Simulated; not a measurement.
Li₃Sb

Computed with an electronic-structure code (plane waves, PAW, 420 eV cutoff): PBEsol, scalar-relativistic, no spin polarisation, 8×8×8 k-mesh, Gaussian smearing of 0.05 eV. The datasets are the program's generated set soft_2.

```xyz
4
Lattice="0.0000 3.2442 3.2442 3.2442 0.0000 3.2442 3.2442 3.2442 0.0000" Properties=species:S:1:pos:R:3 pbc="T T T"
Li    3.2442    3.2442    3.2442
Li    1.6221    1.6221    1.6221
Li    4.8663    4.8663    4.8663
Sb    0.0000    0.0000    0.0000
```

The chain of runs began from a cell as deposited in COD, expanded in volume.

The cell above was scaled in volume, its shape and atoms being fixed by the lattice's symmetry. Energies are counted from the cell above.

```
V (Å³/atom)  ΔE (meV/atom)  P (GPa)  gap on the mesh (eV)
      16.39            3.0     1.47                  0.75
      16.73            0.7     0.69                  0.73
      17.07            0.0    -0.01                  0.72
      17.41            0.7    -0.66                  0.71
      17.76            2.8    -1.24                  0.71
```

Task: What do the points give for the equilibrium volume, the bulk modulus and its pressure derivative (third-order Birch–Murnaghan)?

Result: V0 = 17.07 Å³/atom, B0 = 34 GPa, B0′ = 3.8.

B0·V0 = 33.8 GPa × 17.07 Å³ = 3.60 eV/atom sets the scale: near the minimum ΔE ≈ ½ B0 V0 x², with x = V/V0 − 1, and a pressure of 0.3 GPa squeezes the volume by about 1 %. At the ends of the curve: x = −4.0 % predicts 2.8 meV/atom and the run gives 3.0; x = +4.0 % predicts 2.9 meV/atom and the run gives 2.8. The lopsidedness is anharmonic: atoms resist being pushed together more than being pulled apart.

Semilocal functionals underestimate band gaps, commonly by a third or more. Spin–orbit coupling, which matters for such heavy elements, is left out.

Cost: 5 of the runs behind this (PBEsol single point; inputs of 4 atoms) took 1.1 to 5.1 s of wall time each (median 1.2 s), on 4 threads (processor not recorded). The program was a development build.
